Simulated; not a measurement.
**CaMg: what symmetry allows forces and stress to be**

```xyz
2
Lattice="3.7402 0.0000 -0.0750 0.0000 4.0402 0.0000 -0.0719 0.0000 3.6982" Properties=species:S:1:pos:R:3 pbc="T T T"
Ca   -0.0360    0.1003    1.8491
Mg    1.8701    1.9198   -0.0375
```

These are results of DFT PBE, scalar-relativistic, plane waves, PAW, not measurements.

Cutoff 420 eV; k points 10×10×10 on the computed 2-atom cell (Γ-centred); Gaussian smearing, width 0.10 eV; no spin polarisation.

This distorted cell has space group P2, with 2 operations.

**Question.** Without a calculation: in which directions can each atom feel a force?

**Answer.** A force must be left unchanged by every operation that keeps its atom in place, so it lies in the space that those operations leave fixed. Atoms that the group maps onto each other feel forces of one size.
```csv
atom,site symmetry,operations at the site,equivalent to atom,allowed force (Cartesian)
Ca1,2,2,1,"along (0.00, 1.00, 0.00)"
Mg2,2,2,2,"along (0.00, 1.00, 0.00)"
```

That leaves 2 independent force components of 6, tied by 1 condition that the forces sum to zero, so 1 remains. A relaxation in this cell that keeps the symmetry moves the atoms in these directions alone.

**Question.** And the stress tensor?

**Answer.** It must be invariant under the point group, which leaves 4 independent components: yz, xy vanish.

**Question.** Do the computed values obey this?

**Answer.** Yes. Forces (eV/Å):
```
Ca1  0.000 -0.630  0.000
Mg2  0.000  0.630  0.000
```

Stress (GPa, compression positive, xx yy zz yz xz xy): 4.11 2.92 4.37 0.00 0.91 0.00. The program imposes the same operations on density, forces and stress, so this confirms the analysis and is no independent test of the calculation.

The PBE single point behind this (2 atoms in its input) needed 35 s (wall time) on one thread (processor not recorded). The command was `dft run input.yaml --threads 1 --pin off --max-ram 1331MiB --backend cpu --events-out ev --progress --plain --runs-dir out`. The program was a development build.
